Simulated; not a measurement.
Input and command of a calculation (plane waves; scalar-relativistic PAW potentials unless the input names others):

```yaml
crystal:
  lattice:
    - [-1.11997178, 1.11997178, 2.61529183]
    - [1.11997178, -1.11997178, 2.61529183]
    - [1.11997178, 1.11997178, -2.61529183]
  atoms:
    - { symbol: Ca, position: [0.0, 0.0, 0.0] }
    - { symbol: Si, position: [0.3784737008, 0.3784737008, 0.0] }
    - { symbol: Si, position: [0.6215262992, 0.6215262992, 0.0] }
    - { symbol: Pd, position: [0.25, 0.75, 0.5] }
    - { symbol: Pd, position: [0.75, 0.25, 0.5] }
basis:
  ecutwfc: 420
kpoints:
  mp_grid: { grid: [12, 12, 12] }
hamiltonian:
  xc: pbe
scf:
  occupations: { method: gaussian, width: 0.1 }
  max_iter: 60
output:
  forces: true
  eigenvalues: true
  stress: true
```

```bash
dft run input.yaml --threads 1 --pin off --max-ram 2560MiB --backend cpu --events-out ev --progress --plain --runs-dir out
```

Abridged log:
```
Basis set: ecut = 420 eV, 269 PW (Γ), exchange–correlation on 48×48×48 points (8 copies of the dense FFT grid, shifted against one another)
Bands: 33, of which v1, the nominal top of the filled ones, is band 27 counted from 1 (26 counted from 0)
Symmetry: 16 space group operations
k-points: 163 of 1728
SCF iter   1: F=—  HF=-16993.073522 eV  |F-HF|=—  |Δ(HF+E_count)|=         —  Δρ=2.69e0  dr2=1.34e3  ethr=1.77e-3  ⟨swp⟩=57.6  Hψ=123771  notcnv=0  defer=116
SCF iter   2: F=—  HF=-16666.510400 eV  |F-HF|=—  |Δ(HF+E_count)|=    3.27e2  Δρ=1.63e0  dr2=2.94e2  ethr=1.77e-3  ⟨swp⟩=19.2  Hψ=66827  notcnv=0  defer=397
SCF iter   3: F=—  HF=-16558.547060 eV  |F-HF|=—  |Δ(HF+E_count)|=    1.08e2  Δρ=3.97e-1  dr2=1.26e1  ethr=1.77e-3  ⟨swp⟩=16.8  Hψ=44479  notcnv=0  defer=585
SCF iter   4: F=—  HF=-16554.353665 eV  |F-HF|=—  |Δ(HF+E_count)|=    4.19e0  Δρ=6.97e-2  dr2=2.99e-1  ethr=1.77e-3  ⟨swp⟩=12.5  Hψ=25193  notcnv=0  defer=412
SCF iter   5: F=—  HF=-16554.308908 eV  |F-HF|=—  |Δ(HF+E_count)|=   4.48e-2  Δρ=1.01e-2  dr2=3.42e-3  ethr=5.53e-4  ⟨swp⟩=9.3  Hψ=15711  notcnv=0  defer=313
SCF iter   6: F=—  HF=-16554.311515 eV  |F-HF|=—  |Δ(HF+E_count)|=   2.61e-3  Δρ=2.24e-3  dr2=3.27e-4  ethr=6.34e-6  ⟨swp⟩=6.6  Hψ=18786  notcnv=0  defer=222
SCF iter   7: F=—  HF=-16554.311510 eV  |F-HF|=—  |Δ(HF+E_count)|=   5.33e-6  Δρ=4.53e-4  dr2=6.13e-6  ethr=6.06e-7  ⟨swp⟩=4.8  Hψ=13786  notcnv=0  defer=204
SCF iter   8: F=—  HF=-16554.311524 eV  |F-HF|=—  |Δ(HF+E_count)|=   1.43e-5  Δρ=1.09e-4  dr2=2.96e-7  ethr=1.13e-8  ⟨swp⟩=6.2  Hψ=18641  notcnv=0  defer=201
SCF iter   9: F=-16554.311524 eV  HF=-16554.311524 eV  |F-HF|=1.49e-9  |Δ(HF+E_count)|=   1.00e-7  Δρ=2.85e-5  dr2=2.08e-8  ethr=1.85e-10  ⟨swp⟩=58.6  Hψ=95907  notcnv=0
SCF 1 converged in 9 iterations: F = -16554.311524 eV  dr2 = 2.08e-8
SCF converged after 9 iterations
Free energy (F): -16554.311524 eV
Harris-Foulkes:  -16554.311524 eV  (|F-HF|=1.49e-9)
Internal energy: -16554.303708 eV  (E = F + TS)
E sigma→0 (E₀):  -16554.307616 eV
Entropy (-TS):   -0.007816 eV (-1.563 meV/atom)
Fermi energy:    94.536217 eV
--- Forces (eV/Å), atoms counted from 1 ---
  atom   1  Ca     0.00000000     0.00000000     0.00000000
  atom   2  Si     0.00000000     0.00000000   108.12414776
  atom   3  Si     0.00000000     0.00000000  -108.12414776
  atom   4  Pd     0.00000000     0.00000000     0.00000000
  atom   5  Pd     0.00000000     0.00000000     0.00000000
--- Stress (GPa, compression-positive) ---
    10350.380347       0.000000       0.000000
        0.000000   10350.380347       0.000000
        0.000000       0.000000    8554.685017
  P = ⅓ Tr σ = 9751.8152 GPa (97518.152 kbar)
```

Question: The run was meant for a cell not far from equilibrium. What should be changed?

Answer: The fault is a lattice far too small (lattice vectors times 0.529). Setting it back cures it. The run converged all the same, with an energy at zero smearing 96.8 eV/atom above the reference's, pressure 9751.82 GPa, largest force 108.124 eV/Å, no gap on the mesh, so convergence alone doesn't show that an input is right. A reference run of the cell with lattice vectors -2.1164 2.1164 4.9422; 2.1164 -2.1164 4.9422; 2.1164 2.1164 -4.9422 Å and the atoms in their places converged, and the end of its own relaxation has pressure -0.01 GPa, largest force 0.003 eV/Å, no gap on the mesh.

Time: 37 s on 1 thread of Intel(R) Xeon(R) Processor @ 2.50GHz (Skylake/Cascade Lake), with other jobs on the host, peak memory 0.38 GiB.